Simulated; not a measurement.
A run of the program is set up as follows.

Contents of input.yaml:

```yaml
crystal:
  lattice:
    - [3.744669, -1.831055, 0.0]
    - [3.744669, 1.831055, 0.0]
    - [-0.726847, 0.0, 6.465946]
  atoms:
    - { symbol: Br, position: [0.354226, 0.354226, 0.766772] }
    - { symbol: Br, position: [0.645774, 0.645774, 0.233228] }
    - { symbol: Cr, position: [0.0, 0.0, 0.0], spin: 3.0 }
hamiltonian:
  xc: pbesol
  pseudopotentials: { kind: paw }
  hubbard: { sites: [{ species: Cr, l: d, u_eff: 1.0 }] }
magnetization:
  spin_polarized: true
kpoints:
  mp_grid: { grid: [8, 8, 4] }
scf:
  occupations: { method: fermi_dirac, width: 0.05 }
  n_extra_bands: 7
output:
  forces: true
  stress: true
  eigenvalues: true
  dos: { projected: true, de: 0.05, nscf_kmesh: { grid: [12, 12, 6] } }
  write_density: true
  write_potential: true
  elf: true
  volumetric_format: npy
```

Potentials or basis: built-in PAW.

Launch:

```console
$ dft run input.yaml --threads 2 --pin off --max-ram 5632MiB --backend cpu --events-out ev --progress --plain --runs-dir out
```

**Question.** Predict the pressure.

**Answer.** -1.9 GPa.

**Question.** Predict the site moments.

**Answer.** Br -0.03; Cr +3.53 μB.

**Question.** What does it give for the net moment?

**Answer.** 4.00 μB per cell.

**Question.** Estimate the absolute moment.

**Answer.** 4.25 μB per cell.

States per cell in windows of 0.5 eV (zero at the valence-band top; states under -8 eV left out):
```
from (eV)    up  down  Br 4p down  Br 4p up  Cr 3d up  Cr 3d down  Cr 4s up  Cr 4s down
     -8.0  0.00  0.00        0.00      0.00      0.00        0.00      0.00        0.00
     -7.5  0.00  0.00        0.00      0.00      0.00        0.00      0.00        0.00
     -7.0  0.00  0.00        0.00      0.00      0.00        0.00      0.00        0.00
     -6.5  0.00  0.00        0.00      0.00      0.00        0.00      0.00        0.00
     -6.0  0.00  0.00        0.00      0.00      0.00        0.00      0.00        0.00
     -5.5  0.37  0.00        0.00      0.26      0.05        0.00      0.05        0.00
     -5.0  0.63  0.45        0.37      0.45      0.08        0.02      0.07        0.05
     -4.5  0.86  0.96        0.84      0.73      0.10        0.03      0.01        0.05
     -4.0  1.17  0.80        0.74      0.89      0.25        0.04      0.01        0.01
     -3.5  1.28  0.84        0.75      0.88      0.37        0.07      0.01        0.01
     -3.0  1.14  1.65        1.48      0.93      0.18        0.15      0.01        0.01
     -2.5  0.53  1.24        1.18      0.47      0.05        0.04      0.00        0.00
     -2.0  0.10  0.06        0.05      0.03      0.07        0.00      0.00        0.00
     -1.5  1.80  0.00        0.00      0.20      1.57        0.00      0.02        0.00
     -1.0  1.11  0.00        0.00      0.19      0.88        0.00      0.02        0.00
     -0.5  1.00  0.00        0.00      0.31      0.65        0.00      0.02        0.00
      0.0  0.00  0.00        0.00      0.00      0.00        0.00      0.00        0.00
      0.5  0.12  0.00        0.00      0.03      0.08        0.00      0.00        0.00
      1.0  0.88  0.00        0.00      0.30      0.54        0.00      0.00        0.00
      1.5  0.00  0.00        0.00      0.00      0.00        0.00      0.00        0.00
      2.0  0.00  0.23        0.01      0.00      0.00        0.20      0.00        0.01
      2.5  0.00  1.01        0.05      0.00      0.00        0.87      0.00        0.03
      3.0  0.02  2.67        0.21      0.00      0.00        2.33      0.01        0.05
      3.5  0.05  1.09        0.07      0.01      0.00        0.97      0.03        0.03
      4.0  0.30  0.02        0.00      0.04      0.00        0.01      0.12        0.01
      4.5  0.83  0.10        0.01      0.10      0.01        0.01      0.26        0.02
      5.0  0.59  0.44        0.03      0.05      0.00        0.03      0.13        0.09
      5.5  0.23  0.81        0.07      0.01      0.00        0.04      0.01        0.21
      6.0  0.17  0.51        0.04      0.00      0.00        0.02      0.00        0.12
      6.5  0.65  0.22        0.01      0.01      0.00        0.00      0.01        0.03
      7.0  0.64  0.71        0.01      0.01      0.00        0.01      0.01        0.03
      7.5  0.48  0.57        0.01      0.00      0.00        0.01      0.00        0.01
```

Caveat: the magnetic or orbital state may not be the lowest; this functional lacks dispersion, which binds the layers, so the pressure and a relaxed spacing across them are unreliable; the PAW data sets come from PBE, with cores solved anew for the run's functional, which leaves a small shift of forces and pressure; the density of states is complete only up to the lowest level of the last band computed. The state reached can hang on the start; a lower one may exist.

Run time: the run behind this (3 atoms in its input) took 19 s on 2 threads of Intel Xeon Platinum 8488C (Sapphire Rapids), with a peak memory of 0.86 GiB. The host was shared, and the program was a development build.
